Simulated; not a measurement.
# BeH₂O₂: Quadrupolar parameters

The cell is a Materials Project structure (computed, not necessarily an observed phase), ions relaxed with PBE at fixed cell.

```
Be H O
1.0
     4.83632    0.00000    0.00000
     0.00000    4.84435    0.00000
     0.00000    0.00000    5.79268
Be H O
4 8 8
Direct
  0.57945 0.17076 0.87493
  0.07945 0.32924 0.12507
  0.92055 0.82924 0.37493
  0.42055 0.67076 0.62507
  0.50190 0.42377 0.19442
  0.00190 0.07623 0.80558
  0.99810 0.57623 0.69442
  0.49810 0.92377 0.30558
  0.67363 0.74911 0.94468
  0.17363 0.75089 0.05532
  0.82637 0.25089 0.44468
  0.32637 0.24911 0.55532
  0.41494 0.27439 0.10663
  0.91494 0.22561 0.89337
  0.08506 0.72561 0.60663
  0.58506 0.77439 0.39337
  0.52433 0.83576 0.85637
  0.02433 0.66424 0.14363
  0.97567 0.16424 0.35637
  0.47567 0.33576 0.64363
```

Atoms are numbered from 1 in the order listed; like atoms form one site, named after its first atom.

Method: Kohn–Sham DFT, r2SCAN, plane waves and PAW, scalar-relativistic, 500 eV cutoff, Γ-centred 4×4×4 k-points, Fermi–Dirac smearing 0.02 eV.

C_Q = eQV_zz/h, which is 24.18 MHz for Q = 1 b and V_zz = 10²¹ V/m²; η = (V_xx − V_yy)/V_zz.

9Be: I = 3/2, Q = 52.88 mb; ²H: I = 1, Q = 2.858 mb; ¹⁷O: I = 5/2, Q = -25.58 mb. Q values from Pyykkö, Mol. Phys. 116, 1328 (2018).

```csv
site,atoms (order as listed),first shell,V_zz (10²¹ V/m²),η,C_Q (MHz)
Be,"1, 2, 3, 4",4 O at 1.64–1.65 Å,0.085,0.17,0.108
H,"5, 6, 7, 8, 9, 10, …",1 O at 0.98 Å; also 1 O at 2.09 Å,3.66,0.06,0.253
O13,"13, 14, 15, 16","1 H at 0.98 Å, 2 Be at 1.64–1.65 Å; also 1 H at 2.09 Å",12.00,0.54,-7.42
O17,"17, 18, 19, 20","1 H at 0.98 Å, 2 Be at 1.64–1.65 Å; also 1 H at 2.09 Å",11.99,0.54,-7.42
```

At O13 and O17 V_zz points along its shortest bond, to H (within 3°) in each case. At H V_zz points along its bond to O (within 2°).

The largest force is 0.4 eV/Å, so the atoms aren't at the calculated equilibrium and relaxing them would move these values.

The run behind this (20 atoms in its input) took 49 s (wall time) on one thread of Arm Neoverse V2. Command: `dft run input.yaml --threads 1 --pin off --max-ram 2560MiB --backend cpu --events-out ev --progress --plain --runs-dir out`. The host was shared, so the time is rough. The program was a development build.
